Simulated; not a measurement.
# MgPd: what the functional changes, part 2 of 2

How much do pressure and electronic structure of MgPd hang on the functional? The cell is held and solved under LDA, PBEsol, r²SCAN. Some runs scale the volume too.

Several functionals; a database cell (COD). Earlier steps stand in the parts before.

### Step 10. r²SCAN, LAPW, volume × 1.04

Input file input.yaml:

```yaml
crystal:
  lattice:
    - [3.2015837161, 0.0, 0.0]
    - [0.0, 3.2015837161, 0.0]
    - [0.0, 0.0, 3.2015837161]
  atoms:
    - { symbol: Mg, position: [0.0, 0.0, 0.0] }
    - { symbol: Pd, position: [0.5, 0.5, 0.5] }
kpoints:
  mp_grid: { grid: [12, 12, 12] }
scf:
  occupations: { method: fermi_dirac, width: 0.03 }
hamiltonian:
  xc: r2scan
  pseudopotentials: { kind: all_electron, lapw: { basis_error: 0.001 } }
output:
  forces: true
  stress: true
  eigenvalues: true
```

Run with:

```console
> dft run input.yaml --threads 1 --pin off --max-ram 2048MiB --backend cpu --events-out ev --progress --plain --runs-dir out
```

Output, cut to the lines that bear on the results:

```text
LAPW: plane waves up to 7.453 Å⁻¹, error target 1.0e-3 eV per atom; small_component_spin mean_spin; Mg in spheres of 1.249 Å, 10 of its electrons in bands, Dirac shells []; Pd in spheres of 1.523 Å, 18 of its electrons in bands, Dirac shells []
[...]
Pseudopotentials: kind: all_electron
Pseudopotential: Mg, LAPW, valence charge 10, Koelling and Harmon's equation, gaussian nucleus
Pseudopotential: Pd, LAPW, valence charge 18, Koelling and Harmon's equation, gaussian nucleus
Functional definition: r2SCAN
[...]
Crystal: 2 atoms, lattice volume = 32.817 Å³
Basis set: ecut = 211.60850290122377 eV, 251 PW (Γ), exchange–correlation at level 3
Bands: 18, of which v1, the nominal top of the filled ones, is band 14 counted from 1 (13 counted from 0)
Symmetry: 48 space group operations
Space group: Pm-3m (ITA 221), of the structure as read, at distance tolerance 3.2e-5 Å
k-points: 84 of 1728
[...]
SCF iter   8: F=-142781.762209 eV  HF=-142781.762209 eV  |F-HF|=1.38e-8  |Δ(HF+E_count)|=   1.80e-6  Δρ=4.45e-6  dr2=1.12e-8  dr2_τ=1.04e-9  ethr=3.51e-9  ⟨swp⟩=2.7  Hψ=4271  notcnv=0
[...]
SCF converged after 8 iterations
Free energy (F): -142781.762209 eV
[...]
E sigma→0 (E₀):  -142781.760970 eV
Entropy (-TS):   -0.002479 eV (-1.239 meV/atom)
Fermi energy:    13.459173 eV
[...]
--- Forces (eV/Å), atoms counted from 1 ---
  atom   1  Mg    -0.00000000     0.00000000     0.00000000
  atom   2  Pd     0.00000000    -0.00000000    -0.00000000
[...]
--- Stress (GPa, compression-positive) ---
       -4.298441      -0.000000       0.000000
       -0.000000      -4.298441       0.000000
        0.000000       0.000000      -4.298441
  P = ⅓ Tr σ = -4.2984 GPa (-42.984 kbar)
--- Band table (eV; the first three rows and the last of 84) ---
  k-point 0: bands = ["-73.2850", "-64.7349", "-38.1765", "-38.1765", "-38.1765", "-29.8426", "-29.8426", "-29.8426", "5.7241", "9.4286", "9.4286", "11.3362", "11.3362", "11.3362", "20.8437", "20.8437", "20.8437", "23.5017"]
[...]
```

Wall time 16 s (1 thread of Arm Neoverse V1, shared host); peak memory 0.41 GiB.

In short: pressure -4.30 GPa; no gap.

### Step 11. r²SCAN, PAW, volume × 1.04

Changes to input.yaml since step 10:

```diff
@@ -14,3 +14,3 @@
   xc: r2scan
-  pseudopotentials: { kind: all_electron, lapw: { basis_error: 0.001 } }
+  pseudopotentials: { kind: paw }
 output:
@@ -19 +19,6 @@
   eigenvalues: true
+  efg: { contact_densities: true }
+  write_density: true
+  write_potential: true
+  elf: true
+  volumetric_format: npy
```

Run with:

```console
> dft run input.yaml --threads 1 --pin off --max-ram 2048MiB --backend cpu --events-out ev --progress --plain --runs-dir out
```

Output, cut to the lines that bear on the results:

```text
Pd: output.efg is read without spin–orbit coupling, which moves field gradients at and beside such atoms by some per cent and up to a factor of two; PAW files take it under magnetization.noncollinear and magnetization.spin_orbit
[...]
Pseudopotentials: kind: paw
Pseudopotential: Mg, paw, valence charge 10, recommended cutoff 500 eV (meta_gga)
Pseudopotential: Pd, paw, valence charge 18, recommended cutoff 500 eV (meta_gga)
Functional definition: r2SCAN
[...]
Crystal: 2 atoms, lattice volume = 32.817 Å³
Basis set: ecut = 500 eV, 847 PW (Γ), exchange–correlation on 96×96×96 points (64 copies of the dense FFT grid, shifted against one another)
Bands: 18, of which v1, the nominal top of the filled ones, is band 14 counted from 1 (13 counted from 0)
Symmetry: 48 space group operations
Space group: Pm-3m (ITA 221), of the structure as read, at distance tolerance 3.2e-5 Å
k-points: 84 of 1728
[...]
  atom   1  Mg    -0.00000000     0.00000000    -0.00000000
  atom   2  Pd     0.00000000    -0.00000000     0.00000000
[...]
--- Stress (GPa, compression-positive) ---
       -4.247452       0.000000       0.000000
        0.000000      -4.247452       0.000000
        0.000000       0.000000      -4.247452
  P = ⅓ Tr σ = -4.2475 GPa (-42.475 kbar)
--- PAW observables at the nuclei: V_zz in 10²¹ V/m², potentials from the cell's mean, atoms counted from 1 ---
  atom   1  Mg V_zz =    +0.000000   η = 0.0000   by run symmetry: forbidden
            electrostatic potential = -1108.424941 V   contact ρ = 7784.989809 e/Å³
  atom   2  Pd V_zz =    +0.000000   η = 0.0000   by run symmetry: forbidden
            electrostatic potential = -7246.977633 V   contact ρ = 865070.729586 e/Å³
--- Band table (eV; the first three rows and the last of 84) ---
  k-point 0: bands = ["-73.8733", "-65.1863", "-38.7595", "-38.7595", "-38.7595", "-30.2831", "-30.2831", "-30.2831", "5.1484", "8.8531", "8.8531", "10.7602", "10.7602", "10.7602", "20.2665", "20.2665", "20.2665", "22.9137"]
[...]
```

Wall time 9.7 s (1 thread of Arm Neoverse V1, shared host); peak memory 0.4 GiB.

In short: pressure -4.25 GPa; no gap.

### Step 12. Comparison

```
                        run  pressure (GPa)  SCF cycles, by the record's count
                  LDA, LAPW           -5.72                                  9
                   LDA, PAW           -5.73                                  6
   LDA, LAPW, volume × 1.04           -8.91                                  9
    LDA, PAW, volume × 1.04           -8.92                                  6
               PBEsol, LAPW           -1.80                                  8
                PBEsol, PAW           -1.77                                  6
               r²SCAN, LAPW           -0.69                                  8
                r²SCAN, PAW           -0.62                                  7
r²SCAN, LAPW, volume × 1.04           -4.30                                  8
 r²SCAN, PAW, volume × 1.04           -4.25                                  7
```

### Step 13. Results

The summary covers parts 1 to 2.

| quantity | value |
| --- | --- |
| pressure, LDA (LAPW) | -5.72 GPa |
| pressure, PBEsol (LAPW) | -1.80 GPa |
| pressure, r²SCAN (LAPW) | -0.69 GPa |
| pressure, LDA, LAPW, volume × 1.04 | -8.91 GPa |
| pressure, r²SCAN, LAPW, volume × 1.04 | -4.30 GPa |

At the same cell the pressure rises in the order LDA (-5.7 GPa) < PBEsol (-1.8 GPa) < r²SCAN (-0.7 GPa) (LAPW): the lower it is, the smaller the cell that the functional wants. A straight line through the two r²SCAN volumes puts zero pressure near 15.66 Å³/atom. Over the pairs set side by side here (LDA, LDA, PBEsol, r²SCAN, r²SCAN), PAW stays within 0.07 GPa of LAPW.
